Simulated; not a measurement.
SiO2: moving Si off its site

SiO2, I-42d, a = 4.748 Å, c = 7.488 Å (as given, not relaxed at this level: -1.3 GPa, forces to 0.19 eV/Å). This isn't the usual stable structure of the compound. The program: r2SCAN, PAW, 500 eV, Γ-centred 8×8×8 mesh on 6 atoms, Gaussian smearing 0.05 eV; no spin polarisation.

```
Si O
1.0
    -2.37405    2.37405    3.74400
     2.37405   -2.37405    3.74400
     2.37405    2.37405   -3.74400
Si O
2 4
Direct
  0.00000 0.00000 0.00000
  0.75000 0.25000 0.50000
  0.99838 0.62500 0.87338
  0.37500 0.24838 0.37338
  0.75162 0.12500 0.12662
  0.87500 0.00162 0.62662
```

Atom 1 (Si) moves by x along the unit vector (0.000, 1.000, 0.000), with its periodic images; all else is held. y is the free energy of the cell over the start, F the force along the path summed over the moved atoms. Symmetry makes y even in x.

| x (Å) | y (meV) | F (eV/Å) |
| --- | --- | --- |
| -0.200 | 888.1 | 8.92 |
| -0.120 | 318.7 | 5.32 |
| -0.040 | 35.4 | 1.77 |
| 0.000 | 0.0 | 0.00 |
| 0.060 | 79.6 | -2.65 |
| 0.080 | ? | ? |
| 0.100 | 221.2 | -4.43 |
| 0.140 | 434.1 | -6.22 |
| 0.160 | 567.4 | -7.11 |
| 0.180 | 718.7 | -8.02 |

**Question.** Fit y = c2 x² + c4 x⁴ to the energies of the other rows, give the force constant, and predict energy and force of the missing row.

**Answer.** Least squares on the rows shown. y = 22095 x² + 2699.2 x⁴. The force constant is 2 c2 = 44.2 eV/Å² (for all images moving together, not for a lone atom). The force −dy/dx at the missing row is -3.54 eV/Å (computed -3.54). At x = 0.080 the fit asked for gives 141.5 meV. The run gave 141.5 meV, the same to the digits shown.

Time and hardware: 10 of the runs behind this (r2SCAN single point; inputs of 6 atoms) needed 4.1 to 73 s of wall time each (median 54 s), on 2 threads of AMD EPYC 9R45 (Zen 5) or Arm Neoverse V1. Launch command: `dft run input.yaml --threads 2 --pin off --max-ram 5120MiB --backend cpu --events-out ev --progress --plain --runs-dir out`. The hosts were shared, so the times are rough. The program was a development build.
